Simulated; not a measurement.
Runs of the program on LuBi. Symmetry: Fm-3m, No. 225, cubic system. The conventional cell has a = 6.204 Å, b = 6.204 Å, c = 6.204 Å, α = 90.00°, β = 90.00°, γ = 90.00°. Around Bi (site symmetry m-3m) lie 6 Lu at 3.10 Å. Lu (site symmetry m-3m) is surrounded by 6 Bi at 3.10 Å. The cell comes from a database or a generator and needn't be the stable form of this composition.

```csv
task,potentials or basis,spin,cell,k mesh,cutoff (eV),basis error allowed,pressure (GPa)
band structure,"all-electron LAPW, non-relativistic",off,as given,8 × 8 × 8,214,0.001 eV/atom,2.4
single point,"all-electron LAPW, scalar-relativistic",off,strain_z = 0,8 × 8 × 8,216,0.001 eV/atom,-1.9
band structure,"all-electron LAPW, inner shells corrected to Dirac's equation",off,as given,8 × 8 × 8,216,0.001 eV/atom,-1.9
band structure,"all-electron LAPW, relativistic spinors","SOC, no magnetisation",as given,6 × 6 × 6,216,0.001 eV/atom,(a)
band structure,"all-electron LAPW, scalar-relativistic",off,as given,6 × 6 × 6,216,0.001 eV/atom,-1.9
band structure,"all-electron LAPW, scalar-relativistic",off,as given,8 × 8 × 8,216,0.001 eV/atom,-1.9
band structure,all-electron PAW datasets made for the crystal,off,as given,8 × 8 × 8,340,-,-1.9
```

Alike in all rows: level PBEsol; smearing fermi-dirac 0.05 eV.

Question: Estimate the missing entries.

Answer: (a) -2.4.

Caveats: the k mesh is thin for a metal, which can move the energy by tens of meV per atom (some runs); relativity is left out, which matters for the heavier elements (some runs).

The runs don't all hold the same shells in valence.

Wall-clock times with 2 atoms in the input: PBEsol single point, 7.4 s; PBEsol band structure (5 runs), 12 to 21 s each; PBEsol band structure with spin-orbit coupling, 2.9 min. They ran on one thread of AMD EPYC 7R43 (Zen 3) or Intel Xeon 6975P-C (Granite Rapids). Launch command: `dft run input.yaml --threads 1 --pin off --max-ram 3072MiB --backend cpu --events-out ev --progress --plain --runs-dir out`. This isn't a like-for-like benchmark. The hosts were shared, so the times are rough. The program was a development build.
